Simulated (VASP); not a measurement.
Crystal: DyN.

```xyz
2
Lattice="0.0000 2.4525 2.4525 2.4525 0.0000 2.4525 2.4525 2.4525 0.0000" Properties=species:S:1:pos:R:3 pbc="T T T"
Dy    0.0000    0.0000    0.0000
N     2.4525    2.4525    2.4525
```

| Item | Value |
| --- | --- |
| Program | VASP 6.6.1 |
| Task | relaxation of cell and atoms |
| Functional | optB86b-vdW |
| Potentials or basis | VASP PAW PBE potentials, release 64 (Dy, N) |
| Cutoff | 600 eV |
| k mesh | 9 × 9 × 9 |
| Occupations | fermi-dirac, width 0.05 eV |
| Spin | collinear spin, ferromagnetic start |
| Starting moments | [5.0, 0.0] μB |

At the start: pressure -6.5 GPa; volume 14.75 Å³/atom.

Problem. Where does the relaxation end?

Solution. Over 9 steps the energy falls by 107.6 meV/atom and the volume is 14.33 Å³/atom (-2.9 %); space group Fm-3m (No. 225, to 0.05 Å); moment 5.01 μB per cell.

Step by step:
| step | energy change (eV) | largest force (eV/Å) | pressure (GPa) | volume (Å³) |
| --- | --- | --- | --- | --- |
| 1 | 0.0000 | 0.0000 | -6.47 | 29.50 |
| 2 | -0.1576 | 0.0000 | 9.67 | 27.03 |
| 3 | -0.2145 | 0.0000 | 1.24 | 28.44 |
| 4 | -0.2152 | 0.0000 | 0.16 | 28.61 |
| 5 | -0.2152 | 0.0000 | 0.51 | 28.63 |
| 6 | -0.2123 | 0.0000 | -2.24 | 29.06 |
| 7 | -0.2151 | 0.0000 | -0.36 | 28.71 |
| 8 | -0.2152 | 0.0000 | -0.30 | 28.68 |
| 9 | -0.2152 | 0.0000 | 0.05 | 28.65 |

Final structure:
```xyz
2
Lattice="0.0000 2.4288 2.4288 2.4288 0.0000 2.4288 2.4288 2.4288 0.0000" Properties=species:S:1:pos:R:3 pbc="T T T"
Dy    0.0000    0.0000    0.0000
N     2.4288    2.4288    2.4288
```

Caveat: the magnetic or orbital state may not be the lowest; the PAW data sets were made with another functional, which shifts forces and pressure a little; without U or exact exchange the f levels are misplaced, which can close gaps and shift moments and volumes.

Timing: the optB86b-vdW cell relaxation behind this (2 atoms in its input) took 13 min (wall time) on one MPI rank of Intel Xeon 6975P-C (Granite Rapids). Command: `mpirun -np 1 vasp_std > vasp.out`. The host was shared with other jobs.
